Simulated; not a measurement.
The system is EuGa4.

```
Eu Ga
1.0
    -2.21000    2.21000    5.36000
     2.21000   -2.21000    5.36000
     2.21000    2.21000   -5.36000
Eu Ga
1 4
Cartesian
  0.0000 0.0000 0.0000
  0.0000 0.0000 6.6464
  0.0000 0.0000 4.0736
  2.2100 0.0000 2.6800
  0.0000 2.2100 2.6800
```

| Property | Result |
| --- | --- |
| Program | unnamed code |
| Task | relaxation of cell and atoms |
| Functional | PBEsol |
| Potentials or basis | built-in PAW |
| Cutoff | 420 eV (not typed: the program's choice for these potentials) |
| k mesh | 9 × 9 × 9 |
| Occupations | fermi-dirac, width 0.05 eV |
| Spin | collinear spin, ferromagnetic start |
| Starting moments | [7.0, 0.0, 0.0, 0.0, 0.0] μB |

At the start: volume 20.94 Å³/atom.

Q: Where does the relaxation end?

A: It ends after 6 steps and the volume is 19.58 Å³/atom (-6.5 %); space group I4/mmm (No. 139, to 0.05 Å); moment 6.86 μB per cell.

Step by step:
| step | energy change (eV) | largest force (eV/Å) | volume (Å³) |
| --- | --- | --- | --- |
| 1 | 0.0000 | 0.3705 | 104.72 |
| 2 | -0.0963 | 0.0416 | 98.83 |
| 3 | -0.0989 | 0.0240 | 97.76 |
| 4 | -0.0989 | 0.0029 | 97.99 |
| 5 | -0.0989 | 0.0022 | 97.92 |
| 6 | -0.0965 | 0.0021 | 97.92 |

Final structure:
```
CELL_PARAMETERS angstrom
-2.16602 2.16602 5.21799
2.16602 -2.16602 5.21799
2.16602 2.16602 -5.21799
ATOMIC_POSITIONS crystal
Eu 0.00000 0.00000 0.00000
Ga 0.61666 0.61666 0.00000
Ga 0.38334 0.38334 0.00000
Ga 0.25000 0.75000 0.50000
Ga 0.75000 0.25000 0.50000
```

Caveat: the plane-wave basis is chosen anew once the cell has moved, so the energies of steps on either side of that aren't comparable; without U or exact exchange the f levels are misplaced, which can close gaps and shift moments and volumes; the PAW data sets come from PBE, with cores solved anew for the run's functional, which leaves a small shift of forces and pressure.

The PBEsol cell relaxation behind this (5 atoms in its input) took 2.2 min of wall time on 2 threads of Intel Xeon Platinum 8375C (Ice Lake), with a peak memory of 0.89 GiB. Launch command: `dft run input.yaml --threads 2 --pin off --max-ram 5632MiB --backend cpu --events-out ev --progress --plain --runs-dir out`. The host was shared, so the time is rough. The program was a development build.
